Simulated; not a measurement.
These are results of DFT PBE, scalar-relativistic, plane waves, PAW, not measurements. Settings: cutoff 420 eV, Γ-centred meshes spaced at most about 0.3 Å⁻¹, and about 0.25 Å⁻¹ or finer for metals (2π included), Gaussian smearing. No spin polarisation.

All energies are static (0 K, no zero-point motion).

Question: Order these relaxed structures of Ca₃Pd by energy, lowest first, with the energy over the lowest of them.
A.

Space group P6_3/mmc (No. 194). a = 7.157 Å, b = 7.157 Å, c = 5.282 Å, α = 90.00°, β = 90.00°, γ = 120.00°
```csv
atom,site,symmetry,x,y,z
Ca,6h,mm2,0.1773,0.3547,0.2500
Pd,2d,-6m2,0.3333,0.6667,0.7500
```

B.

Space group Fm-3m (No. 225). a = 7.746 Å, b = 7.746 Å, c = 7.746 Å, α = 90.00°, β = 90.00°, γ = 90.00°
| atom | site | symmetry | x | y | z |
| --- | --- | --- | --- | --- | --- |
| Ca | 4b | m-3m | 0.5000 | 0.0000 | 0.0000 |
| Ca | 8c | -43m | 0.2500 | 0.7500 | 0.7500 |
| Pd | 4a | m-3m | 0.0000 | 0.0000 | 0.0000 |

C.

Space group P6_3/m (No. 176). a = 8.210 Å, b = 8.210 Å, c = 4.421 Å, α = 90.00°, β = 90.00°, γ = 120.00°
```
atom  site  symmetry       x       y       z
  Ca    6h       m.. 0.3919  0.3023  0.2500
  Pd    2c      -6.. 0.3333  0.6667  0.2500
```

Answer: C (0 meV/atom), A (182 meV/atom), B (277 meV/atom). Forms: C P6_3/m; A Ni3Sn (D0_19) type, P6_3/mmc; B BiF3 (D0_3) type, Fm-3m. Counting all near atoms (those within 1.25 times the shortest distance at each site; a plus sign parts nearer from farther groups): C has Ca 11, Pd 9; A has Ca 12, Pd 12; B has Ca 8+6, Pd 8+6. All come from invented guesses. The lowest form computed isn't among them: it has space group Pnma (No. 62), 31.5 Å³/atom, is reached from a Materials Project cell and lies 47 meV/atom below the best shown.

Cells relaxed within their symmetry can be saddle points. Some types were kept out of the candidates beforehand, so the set may lack a known form.
